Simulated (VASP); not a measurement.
Input of a VASP 6.6.1 run:

File INCAR:

```
SYSTEM = SbW3Cl24
  PREC = Accurate
  ENCUT = 520
  EDIFF = 1E-8
  ISMEAR = -1
  SIGMA = 0.01
  LREAL = Auto
  LASPH = .True.
  NELM = 60
  ALGO = Fast
  ISIF = 2
  LWAVE = .False.
  LCHARG = .False.
  GGA = PE
  LEFG = .True.
  NELECT = 216.0
  NBANDS = 128
```

The input KPOINTS:

```
Automatic mesh
0
Gamma
  2 2 2
  0 0 0
```

The input POSCAR:

```
SbW3Cl24
1.0
   -6.0880000000     -3.5149084388      5.5600000000
    6.0880000000     -3.5149084388      5.5600000000
    0.0000000000      7.0298168776      5.5600000000
Sb W Cl
1 3 24
Direct
    0.0000000000      0.0000000000      0.0000000000
    0.5000000000      0.5000000000      0.0000000000
    0.5000000000      0.0000000000      0.5000000000
    0.0000000000      0.5000000000      0.5000000000
    0.4325000000      0.5800000000      0.2275000000
    0.9325000000      0.0800000000      0.2275000000
    0.9325000000      0.5800000000      0.7275000000
    0.4325000000      0.0800000000      0.7275000000
    0.2275000000      0.4325000000      0.5800000000
    0.7275000000      0.9325000000      0.5800000000
    0.7275000000      0.4325000000      0.0800000000
    0.2275000000      0.9325000000      0.0800000000
    0.5800000000      0.2275000000      0.4325000000
    0.0800000000      0.7275000000      0.4325000000
    0.0800000000      0.2275000000      0.9325000000
    0.5800000000      0.7275000000      0.9325000000
    0.5675000000      0.4200000000      0.7725000000
    0.0675000000      0.9200000000      0.7725000000
    0.0675000000      0.4200000000      0.2725000000
    0.5675000000      0.9200000000      0.2725000000
    0.7725000000      0.5675000000      0.4200000000
    0.2725000000      0.0675000000      0.4200000000
    0.2725000000      0.5675000000      0.9200000000
    0.7725000000      0.0675000000      0.9200000000
    0.4200000000      0.7725000000      0.5675000000
    0.9200000000      0.2725000000      0.5675000000
    0.9200000000      0.7725000000      0.0675000000
    0.4200000000      0.2725000000      0.0675000000
```

Potentials or basis: VASP PAW PBE potentials, release 64 (Sb, W_sv, Cl).

Run with:

```bash
$ cat potpaw_PBE.64/Sb/POTCAR potpaw_PBE.64/W_sv/POTCAR potpaw_PBE.64/Cl/POTCAR > POTCAR
$ mpirun -np 1 vasp_std > vasp.out
```

**Question.** Estimate the largest force.

**Answer.** 3.172 eV/Å.

**Question.** Predict the band gap on the k mesh.

**Answer.** 1.18 eV, indirect (least direct gap 1.19 eV).

Electric field gradients, principal values (V/Å²):
```
 atom       Vxx       Vyy      Vzz
 1 Sb     5.728     5.728  -11.456
  2 W    11.961    35.370  -47.331
  3 W    11.961    35.370  -47.331
  4 W    11.961    35.370  -47.331
 5 Cl   -38.534   -44.231   82.765
 6 Cl  -101.141  -103.661  204.801
 7 Cl   -34.188   -42.141   76.329
 8 Cl   -32.484   -45.791   78.275
 9 Cl   -38.534   -44.231   82.765
10 Cl   -34.188   -42.141   76.329
11 Cl   -32.484   -45.791   78.275
12 Cl  -101.141  -103.661  204.801
13 Cl   -38.534   -44.231   82.765
14 Cl   -32.484   -45.791   78.275
15 Cl  -101.141  -103.661  204.801
16 Cl   -34.188   -42.141   76.329
17 Cl   -38.534   -44.231   82.765
18 Cl  -101.141  -103.661  204.801
19 Cl   -34.188   -42.141   76.329
20 Cl   -32.484   -45.791   78.275
21 Cl   -38.534   -44.231   82.765
22 Cl   -34.188   -42.141   76.329
23 Cl   -32.484   -45.791   78.275
24 Cl  -101.141  -103.661  204.801
25 Cl   -38.534   -44.231   82.765
26 Cl   -32.484   -45.791   78.275
27 Cl  -101.141  -103.661  204.801
28 Cl   -34.188   -42.141   76.329
```

Caveat: the cell carries a net charge on a neutralising background, which shifts energy and pressure; the cell is charged against a uniform background, so pressure and absolute levels hang on convention; spin-orbit coupling is left out, which moves the levels of the heavy elements. PBE gaps usually lie below the measured ones, often by a third to a half.

The VASP run behind this (28 atoms in its input) took 7.3 min of wall time on one MPI rank of Intel Xeon 6975P-C (Granite Rapids). The host was shared with other jobs.
